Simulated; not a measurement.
# CuO (P1): notebook, part 2 of 2

**5. Band structure, PBE**

Input file input.yaml:

```yaml
crystal:
  lattice:
    - [2.30557528, -1.72961264, 0.07280659]
    - [2.31575566, 1.7435441, 0.04814864]
    - [-0.70809278, -0.03896755, 5.12906913]
  atoms:
    - { symbol: Cu, position: [0.01425322, 0.47964541, 0.06043223] }
    - { symbol: Cu, position: [0.47087971, 0.15406821, 0.47412017] }
    - { symbol: O, position: [0.56926815, 0.29603286, 0.26394272] }
    - { symbol: O, position: [0.44559892, 0.57025351, 0.70150487] }
hamiltonian:
  xc: pbe
  pseudopotentials: { kind: nc, accuracy: stringent }
kpoints:
  mp_grid: { grid: [10, 10, 5] }
  band_path:
    path:
      - [[0.0, 0.0, 0.5], [0.0, 0.0, 0.0], [-0.5, 0.0, 0.0]]
      - [[-0.5, 0.0, 0.5], [0.0, 0.0, 0.0], [0.0, -0.5, 0.0]]
      - [[0.0, -0.5, 0.5], [0.0, 0.0, 0.0], [-0.5, -0.5, 0.0]]
      - [[-0.5, -0.5, 0.5], [0.0, 0.0, 0.0]]
    npoints: 14
scf:
  occupations: { method: fermi_dirac, width: 0.05 }
  n_extra_bands: 10
output:
  forces: true
  stress: true
  eigenvalues: true
  fatbands: false
  write_density: true
  write_potential: true
  elf: true
  volumetric_format: npy
```

Potentials or basis: PseudoDojo stringent (PBE files).

On the command line:

```sh
$ dft run input.yaml --threads 2 --pin off --max-ram 5632MiB --backend cpu --events-out ev --progress --plain --runs-dir out
```

What it wrote:

```text
Warning: RAYON_NUM_THREADS=2 ignored (pool sized by the plan → 2); use --threads N
scf.n_extra_bands = 10 over 25 filled bands (N_el = 50.0): the run solves 35 bands
Engine: dft, aarch64-unknown-linux-gnu
Pseudopotentials: kind: nc
Pseudopotential: Cu, nc, valence charge 19, recommended cutoff 1414.992085 eV (normal), Cu.nc.paw (PseudoDojo's, or run here from an input of PseudoDojo's; its table is named by hamiltonian.pseudopotentials.accuracy)
Pseudopotential: O, nc, valence charge 6, recommended cutoff 1251.723767 eV (normal), O.nc.paw (PseudoDojo's, or run here from an input of PseudoDojo's; its table is named by hamiltonian.pseudopotentials.accuracy)
Functional definition: PBE
  parameter kappa = 0.804
  parameter beta = 0.06672455060314922
  exchange = pbe_x(kappa = kappa, mu = beta*pi^2/3)
  correlation = pbe_c(beta = beta)
Crystal: 4 atoms, lattice volume = 41.309 Å³
Basis set: ecut = 1414.992085 eV, 4989 PW (Γ), exchange–correlation on 72×72×128 points (8 copies of the dense FFT grid, shifted against one another)
Bands: 35, of which v1, the nominal top of the filled ones, is band 25 counted from 1 (24 counted from 0)
Symmetry: 1 space group operations
Space group: P1 (ITA 1), of the structure as read, at distance tolerance 3.5e-5 Å
k-points: 252 of 500 (time reversal used)
Non-local potential: Cu, projectors of the file, l = 0: 2, l = 1: 2, l = 2: 2
Non-local potential: O, projectors of the file, l = 0: 2, l = 1: 2, l = 2: 1
Initial density: superposition of atomic densities (chi_scale 0.1, normalization cell, long waves kept (reshape's long-wave potential 0.16 eV rms))
Initial wavefunctions: pseudopotential atomic-orbital guess
Functional: x = pbe(κ = 0.804, μ = 0.2195149727645171), c = pbe(β = 0.06672455060314922)
SCF iter   1: F=—  HF=-11411.739935 eV  |F-HF|=—  |Δ(HF+E_count)|=         —  Δρ=1.98e-1  dr2=8.50e0  ethr=3.10e-3  ⟨swp⟩=6.6  Hψ=40659  notcnv=0  defer=38
preconditioner: auto → LDOS  [metal: Δε(μ)=0.015 eV  Ē_g=16.609 eV  σ=0.050 eV  W_gap=0.07  n_scr=18 (ndim 8)  ℏωp=33.7 eV  f_vac=0.016  D(μ)=0.75/eV (n_scr^D=2)  β→1.0]
SCF iter   2: F=—  HF=-11412.893221 eV  |F-HF|=—  |Δ(HF+E_count)|=    1.15e0  Δρ=3.41e-1  dr2=3.54e1  ethr=3.10e-3  ⟨swp⟩=3.0  Hψ=20038  notcnv=0  defer=899  recentre
SCF iter   3: F=—  HF=-11410.657692 eV  |F-HF|=—  |Δ(HF+E_count)|=    2.24e0  Δρ=1.10e-1  dr2=2.77e0  ethr=3.10e-3  ⟨swp⟩=3.0  Hψ=19905  notcnv=0  defer=839
SCF iter   4: F=—  HF=-11410.256563 eV  |F-HF|=—  |Δ(HF+E_count)|=   4.01e-1  Δρ=1.84e-2  dr2=8.08e-2  ethr=3.10e-3  ⟨swp⟩=2.0  Hψ=12389  notcnv=0  defer=866
SCF iter   5: F=—  HF=-11410.247856 eV  |F-HF|=—  |Δ(HF+E_count)|=   8.71e-3  Δρ=3.38e-3  dr2=2.68e-3  ethr=1.62e-4  ⟨swp⟩=2.0  Hψ=10348  notcnv=0  defer=870
SCF iter   6: F=—  HF=-11410.247466 eV  |F-HF|=—  |Δ(HF+E_count)|=   3.90e-4  Δρ=9.97e-4  dr2=3.57e-4  ethr=5.36e-6  ⟨swp⟩=2.3  Hψ=10789  notcnv=0  defer=870
SCF iter   7: F=—  HF=-11410.247415 eV  |F-HF|=—  |Δ(HF+E_count)|=   5.16e-5  Δρ=5.79e-4  dr2=1.12e-4  ethr=7.14e-7  ⟨swp⟩=1.2  Hψ=8079  notcnv=0  defer=870
SCF iter   8: F=—  HF=-11410.247399 eV  |F-HF|=—  |Δ(HF+E_count)|=   1.57e-5  Δρ=9.00e-5  dr2=2.25e-6  ethr=2.24e-7  ⟨swp⟩=1.0  Hψ=7957  notcnv=0  defer=870
SCF iter   9: F=—  HF=-11410.247756 eV  |F-HF|=—  |Δ(HF+E_count)|=   3.57e-4  Δρ=2.54e-5  dr2=5.74e-8  ethr=2.00e-10  ⟨swp⟩=14.2  Hψ=76172  notcnv=0
SCF iter  10: F=-11410.247756 eV  HF=-11410.247756 eV  |F-HF|=1.46e-8  |Δ(HF+E_count)|=   1.78e-8  Δρ=7.57e-6  dr2=1.63e-8  ethr=1.15e-10  ⟨swp⟩=6.0  Hψ=52678  notcnv=0
SCF 1 converged in 10 iterations: F = -11410.247756 eV  dr2 = 1.63e-8
NSCF: frozen V_eff on 102 k-points
SCF converged after 10 iterations
Free energy (F): -11410.247756 eV
Harris-Foulkes:  -11410.247756 eV  (|F-HF|=1.46e-8)
Internal energy: -11410.226548 eV  (E = F + TS)
E sigma→0 (E₀):  -11410.237152 eV
Entropy (-TS):   -0.021207 eV (-5.302 meV/atom)
Fermi energy:    12.551425 eV
--- Per-component energies (eV) ---
  E_band       = -900.852881
  E_kinetic    = 5669.484127
  E_local      = -11355.382807  (includes V_loc(G=0)·N_el)
  E_nonlocal   = -2127.760652
  E_hartree    = 4253.180124
  E_xc         = -1547.371915
  E_vxc        = -1593.547796  (∫ρ·V_xc dr)
  E_ewald      = -6302.375426
  E_smearing   = -0.021207  (= −TS)
  E_closure    = -0.000000  (closes the sum)
  Σ components = -11410.247756   (vs F -11410.247756, Δ=0.00e0)
--- Forces (eV/Å), atoms counted from 1 ---
  atom   1  Cu     0.10844711     1.17444804    -3.42229120
  atom   2  Cu   -26.62252849    -7.08647596    31.82188786
  atom   3  O     22.99393013     2.33331582   -34.65151044
  atom   4  O      3.52015334     3.57870369     6.25190169
  max |Σ_I F_I| component: 1.21e-5 eV/Å
--- Stress (GPa, compression-positive) ---
       88.081960      10.283326     -77.927118
       10.283326      28.227223       2.004627
      -77.927118       2.004627     176.457251
  P = ⅓ Tr σ = 97.5888 GPa (975.888 kbar)
--- Band table (eV; the first three rows and the last of 252) ---
  k-point 0: bands = ["-102.6984", "-99.7802", "-61.2576", "-60.0444", "-59.4270", "-57.2940", "-57.2295", "-57.0946", "-10.1021", "-6.4826", "1.9586", "2.9783", "3.4153", "5.4540", "7.4718", "7.5614", "8.4199", "8.9201", "9.8983", "10.1161", "10.2819", "10.5166", "10.8149", "12.2540", "12.6753", "12.8000", "13.9625", "18.8567", "19.0332", "24.7736", "27.2589", "28.4319", "28.8589", "30.1407", "30.5532"]
  k-point 1: bands = ["-102.6984", "-99.7802", "-61.2576", "-60.0444", "-59.4270", "-57.2940", "-57.2295", "-57.0946", "-10.0900", "-6.5083", "1.9018", "3.0009", "3.4170", "5.6252", "7.4731", "7.5891", "8.4521", "8.8621", "9.7892", "10.1010", "10.2516", "10.5757", "10.8672", "12.0435", "12.5891", "12.7831", "14.3463", "17.4532", "20.6749", "24.6496", "27.0743", "27.5651", "28.8634", "30.1369", "30.5066"]
  k-point 2: bands = ["-102.6984", "-99.7802", "-61.2576", "-60.0444", "-59.4270", "-57.2940", "-57.2295", "-57.0946", "-10.0702", "-6.5501", "1.8220", "3.0258", "3.4201", "5.9284", "7.4587", "7.6882", "8.4419", "8.7647", "9.6740", "10.0251", "10.2569", "10.4027", "11.1847", "11.8048", "12.4476", "12.7722", "14.9230", "16.4304", "22.3270", "24.4081", "25.6665", "27.6364", "28.5063", "30.1123", "30.3145"]
  k-point 251: bands = ["-102.6970", "-99.7787", "-61.2599", "-60.0543", "-59.4358", "-57.3052", "-57.2359", "-57.0991", "-9.4769", "-5.8557", "2.2319", "2.5847", "3.1355", "6.3233", "6.3556", "7.4309", "8.5333", "9.1018", "9.6602", "9.7561", "10.3318", "10.6205", "10.7897", "11.1704", "11.6261", "12.9208", "16.8825", "18.3537", "20.0789", "21.3178", "22.6646", "25.1491", "25.8891", "27.5839", "29.4422"]
```

It took 2.7 min on 2 threads of Arm Neoverse V1, shared host; peak memory 1.4 GiB.

What came out:

```
Free energy            : -11410.2478 eV
Pressure               : 97.6 GPa
Largest force          : 42.090 eV/Å
Band gap on the k mesh : none (metal or under the smearing width)
```

Forces in eV/Å, atoms in the order of the input:
```
Cu    0.108   1.174  -3.422
Cu  -26.623  -7.086  31.822
O    22.994   2.333 -34.652
O     3.520   3.579   6.252
```

Levels at the corners of the path, in eV from the Fermi level:
| point | band 22 | band 23 | band 24 | band 25 | band 26 | band 27 |
| --- | --- | --- | --- | --- | --- | --- |
| X | -2.19 | -1.32 | -0.75 | -0.16 | 0.23 | 2.49 |
| Γ | -2.03 | -1.74 | -0.30 | 0.12 | 0.25 | 1.41 |
| Y | -2.21 | -1.92 | -1.57 | 0.08 | 0.61 | 3.92 |
| L | -2.06 | -1.80 | -0.87 | -0.62 | 0.02 | 4.68 |
| Γ | -2.03 | -1.74 | -0.30 | 0.12 | 0.25 | 1.41 |
| Z | -2.03 | -1.49 | -1.28 | -0.06 | 0.36 | 4.60 |
| N | -1.98 | -1.68 | -1.22 | -0.15 | 0.55 | 4.22 |
| Γ | -2.03 | -1.74 | -0.30 | 0.12 | 0.25 | 1.41 |
| M | -2.19 | -1.79 | -1.48 | -1.13 | 0.97 | 3.64 |
| R | -1.93 | -1.74 | -1.34 | -0.92 | 0.30 | 4.45 |
| Γ | -2.03 | -1.74 | -0.30 | 0.12 | 0.25 | 1.41 |

Caveat: the cell as given lies far from equilibrium; the run has no spin polarisation; semilocal functionals often make such compounds metallic where correlation or magnetic order opens a gap, which also shifts bond lengths; forces of over 1 eV/Å show positions far from the minimum, so gaps and moduli don't describe the material at rest.

**6. The runs side by side**

```csv
potentials or basis,cutoff (eV),gap on the mesh (eV),pressure (GPa),largest force (eV/Å)
JTH PAW,1380,none,97.7,41.79
SPMS NC,1034,none,99.3,42.62
PseudoDojo standard (PBE files),1252,none,97.7,42.10
PseudoDojo stringent (PBE files),1415,none,97.6,42.09
```

Alike in all rows: task band structure; level PBE; no spin polarisation; cell all atoms moved at random, sigma 0.25 Å a component, cell strained at random, sigma 0.03; k mesh 10 × 10 × 5; smearing fermi-dirac 0.05 eV.

Caveats: the cell as given lies far from equilibrium; the run has no spin polarisation; semilocal functionals often make such compounds metallic where correlation or magnetic order opens a gap, which also shifts bond lengths; forces of over 1 eV/Å show positions far from the minimum, so gaps and moduli don't describe the material at rest.

Total energies depend on the potentials used, so only differences within one code and one set of settings carry meaning.
